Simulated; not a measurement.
Single points with PBE, PAW, spin-restricted, at the geometries given.

**Question.** Which of them gave these results: gap on the mesh 0.84 eV, pressure -0.9 GPa, largest force 0.04 eV/Å, largest positive Bader charge +1.50 e?
A.
ZnF2 (420 eV, 6×6×8 mesh on the cell that ran, as a rule the primitive one, fermi-dirac 0.1 eV)
```
Zn F
1.0
     4.70007    0.00000    0.00000
     0.00000    4.70007    0.00000
     0.00000    0.00000    3.13111
Zn F
2 4
Cartesian
  0.0000 0.0000 0.0000
  2.3500 2.3500 1.5656
  1.4265 1.4265 0.0000
  0.9236 3.7765 1.5656
  3.2736 3.2736 0.0000
  3.7765 0.9236 1.5656
```
B.
LaSb2Au (420 eV, 8×8×4 mesh on the cell that ran, as a rule the primitive one, fermi-dirac 0.1 eV)
```
Au Sb La
1.0
     4.42395    0.00000    0.00000
     0.00000    4.42395    0.00000
     0.00000    0.00000   10.40366
Au Sb La
2 4 2
Cartesian
  3.3180 1.1060 0.0000
  1.1060 3.3180 0.0000
  1.1060 1.1060 1.7624
  3.3180 3.3180 8.6413
  3.3180 1.1060 5.2018
  1.1060 3.3180 5.2018
  1.1060 1.1060 7.8355
  3.3180 3.3180 2.5681
```
C.
NaMgAs (420 eV, 6×6×4 mesh on the cell that ran, as a rule the primitive one, fermi-dirac 0.1 eV)
```cif
data_structure
_symmetry_space_group_name_H-M 'P4/nmm:1'
_symmetry_Int_Tables_number 129
_cell_length_a 4.4761
_cell_length_b 4.4761
_cell_length_c 7.2255
_cell_angle_alpha 90.000
_cell_angle_beta 90.000
_cell_angle_gamma 90.000
_cell_volume 144.77
loop_
_atom_site_label
_atom_site_type_symbol
_atom_site_symmetry_multiplicity
_atom_site_Wyckoff_symbol
_atom_site_fract_x
_atom_site_fract_y
_atom_site_fract_z
_atom_site_occupancy
As1 As 2 c 0.50000 0.00000 0.21441 1
Mg1 Mg 2 a 0.00000 0.00000 0.00000 1
Na1 Na 2 c 0.50000 0.00000 0.63048 1
```

**Answer.** C. The others gave LaSb2Au: no gap, 4.1 GPa; ZnF2: gap 3.59 eV, 6.4 GPa.

Origins: NaMgAs, a database entry at a rescaled volume; LaSb2Au, a database entry at a rescaled volume; ZnF2, a database entry at a rescaled volume.

Timing: 3 timed runs behind this (inputs of 6 to 8 atoms) took 53 s to 2.2 min of wall time each, on one thread (processor not recorded). The program was a development build.
